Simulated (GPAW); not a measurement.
Runs of GPAW 26.7.0 on ZrS. The structure is cubic, space group Fm-3m (No. 225). The conventional cell has a = 5.250 Å, b = 5.250 Å, c = 5.250 Å, α = 90.00°, β = 90.00°, γ = 90.00°. Around Zr (site symmetry m-3m) lie 6 S at 2.62 Å. Around S (site symmetry m-3m) lie 6 Zr at 2.62 Å. 

```tsv
task	level	potentials or basis	spin	cell	k mesh	smearing	eigensolver	optimizer	fmax	max steps	convergence	mesh quality	gap on the mesh (eV)	pressure (GPa)	relaxed volume (Å³/atom)
relaxation of cell and atoms	BLYP	PAW data sets generated in the run's folder for this functional, pw	off	relaxed	9 × 9 × 9	fermi-dirac 0.05 eV	davidson	BFGS	0.02 eV/Å	100	density=1e-05 forces=0.0001	not flagged	none	0.1	18.74
single point	PBE	GPAW PAW data sets (gpaw-data 1.2.1), pw	off	as given	9 × 9 × 9	gaussian 0.017 eV	-	-	-	-	-	not flagged	none	-2.3	-
single point	PBE	GPAW PAW data sets (gpaw-data 1.2.1), pw	off	as given	9 × 9 × 9	gaussian 0.011 eV	-	-	-	-	-	not flagged	none	-2.3	-
single point	LDA	the program's PAW data sets (release 1.2.1) made for this functional, pw	non-collinear, zero start, SOC	as given	4 × 4 × 4	fermi-dirac 0.05 eV	-	-	-	-	-	coarse	none	-	-
single point	PBE	GPAW PAW data sets (gpaw-data 1.2.1), pw	off	as given	9 × 9 × 9	gaussian 0.019 eV	-	-	-	-	-	not flagged	none	-2.3	-
single point	PBE	GPAW PAW data sets (gpaw-data 1.2.1), pw	off	as given	9 × 9 × 9	gaussian 0.024 eV	-	-	-	-	-	not flagged	none	-2.3	-
relaxation of cell and atoms	PBE+D4	GPAW PAW data sets (gpaw-data 1.2.1), pw	off	relaxed	9 × 9 × 9	fermi-dirac 0.05 eV	-	BFGS	0.02 eV/Å	100	density=1e-05 forces=0.0001	not flagged	none	0.0	17.37
relaxation of cell and atoms	PBEsol+D3(BJ)	PAW data sets generated in the run's folder for this functional, pw	off	relaxed	9 × 9 × 9	fermi-dirac 0.05 eV	-	LBFGS	0.05 eV/Å	60	density=1e-05 forces=0.0001	not flagged	none	-0.1	(a)
```

Alike in all rows: cutoff (eV) 600.

Task: Estimate the missing entries.

Result: (a) 16.62.

Caveats: some runs use coarse meshes; the real-space grid changes only in steps as the cell moves (some runs); pairwise dispersion overbinds metals, which lowers pressure and volume (some runs); this program's spin-orbit splittings come out too wide for heavy elements (some runs).

A k mesh can miss the band edges, and rows without SOC leave out spin-orbit coupling on Zr.

A gap of «none» marks a metal or a gap under the smearing width.

Wall times with 2 atoms in the input: PBE single point (4 runs), 14 to 15 s each on one thread; BLYP cell relaxation, 44 s on one thread; PBEsol+D3(BJ) cell relaxation, 57 s on one thread; PBE+D4 cell relaxation, 1.7 min on one thread; LDA single point with spin-orbit coupling, 5.2 min on 4 MPI ranks. They ran on Arm Neoverse N1 or Arm Neoverse V2. The times give a sense of scale, and aren't a controlled comparison. The hosts were shared, so the times are rough.
